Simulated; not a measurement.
Structure relaxation of HfS

All numbers below come from DFT PBE, scalar-relativistic, plane waves, PAW.

The start is a database structure of HfS, space group P-6m2 (No. 187).

Input of the last, converged step (default PAW datasets):

```yaml
crystal:
  lattice:
    - [3.3851959966, 0.0, 0.0]
    - [-1.6925979983, 2.9316657298, 0.0]
    - [0.0, 0.0, 3.42923596]
  atoms:
    - { symbol: Hf, position: [0.0, 0.0, 0.0] }
    - { symbol: S, position: [0.66666667, 0.33333333, 0.5] }
basis:
  ecutwfc: 420
kpoints:
  mp_grid: { grid: [18, 18, 16] }
hamiltonian:
  xc: pbe
scf:
  occupations: { method: gaussian, width: 0.1 }
output:
  forces: true
  stress: true
  eigenvalues: true
  write_density: true
  write_potential: true
  elf: true
  volumetric_format: npy
relax:
  adjacent_minimum: "off"
  f_tol: 0.01
  max_steps: 80
  cell: { stress_tol: 0.05 }
```

Launched as:

```bash
dft run input.yaml --threads 1 --pin off --max-ram 2560MiB --backend cpu --events-out ev --progress --plain --runs-dir out
```

The run took 61 s on 1 thread of Intel(R) Xeon(R) 6975P-C (Granite Rapids) (shared host), peak memory 0.58 GiB.

End of the output:

```
SCF converged after 6 iterations
Free energy (F): -16626.414409 eV
Harris-Foulkes:  -16626.414409 eV  (|F-HF|=3.64e-12)
Internal energy: -16626.413768 eV  (E = F + TS)
E sigma→0 (E₀):  -16626.414089 eV
Entropy (-TS):   -0.000642 eV (-0.321 meV/atom)
Fermi energy:    18.398172 eV
--- Per-component energies (eV) ---
  E_band       = 30.918539
  E_kinetic    = 533.552234
  E_local      = -5702.395489  (includes V_loc(G=0)·N_el)
  E_nonlocal   = -1216.742080
  E_hartree    = 2675.988389
  E_xc         = -398.653222
  E_vxc        = -355.975258  (∫ρ·V_xc dr)
  E_paw        = -7526.964752  (= ΣΔE_a)
  E_vpaw       = 1420.502358  (= ΣTr[D̂ρ^β])
  E_aug_tail   = 0.000000  (compensation charges beyond the density's cutoff)
  E_ewald      = -4991.198849
  E_smearing   = -0.000642  (= −TS)
  E_closure    = 0.000000  (closes the sum)
  Σ components = -16626.414409   (vs F -16626.414409, Δ=0.00e0)
--- Forces (eV/Å), atoms counted from 1 ---
  atom   1  Hf     0.00000000     0.00000000     0.00000000
  atom   2  S      0.00000000     0.00000000     0.00000000
  max |Σ_I F_I| component: 1.43e-16 eV/Å
--- Stress (GPa, compression-positive) ---
       -0.002533       0.000000       0.000000
        0.000000      -0.002533       0.000000
        0.000000       0.000000      -0.003223
  P = ⅓ Tr σ = -0.0028 GPa (-0.028 kbar)
--- Relaxed structure (4 steps of the walk, 4 accepted, 1 SCFs on fresh bases) ---
  F+E_penalty+E_count = -16626.41440950 eV   max|allowed force component| = 3.932e-17 eV/Å   (the final SCF, on the basis selected at the relaxed cell)
  cell:  # Å, volume = 34.5151 Å³
    - [3.397752, 0.000000, 0.000000]
    - [-1.698876, 2.942540, 0.000000]
    - [0.000000, 0.000000, 3.452191]
  atoms:
    - { symbol: Hf, position: [0.000000, 0.000000, 0.000000] }
    - { symbol: S, position: [0.666667, 0.333333, 0.5] }
```

Total energies depend on the potentials used, so only differences within one code and one set of settings carry meaning.

The result has space group P-6m2 (No. 187). Hf is coordinated by 6 S at 2.61 Å; around S lie 6 Hf at 2.61 Å.

Against the elements it lies at -1.50 eV/atom. Formation energies are uncorrected and refer to the elements' standard structures at the same level.

For metals, differences of a few meV/atom aren't resolved. Spin–orbit coupling is left out.

Symmetry constrained the relaxation, so the result can be a saddle point.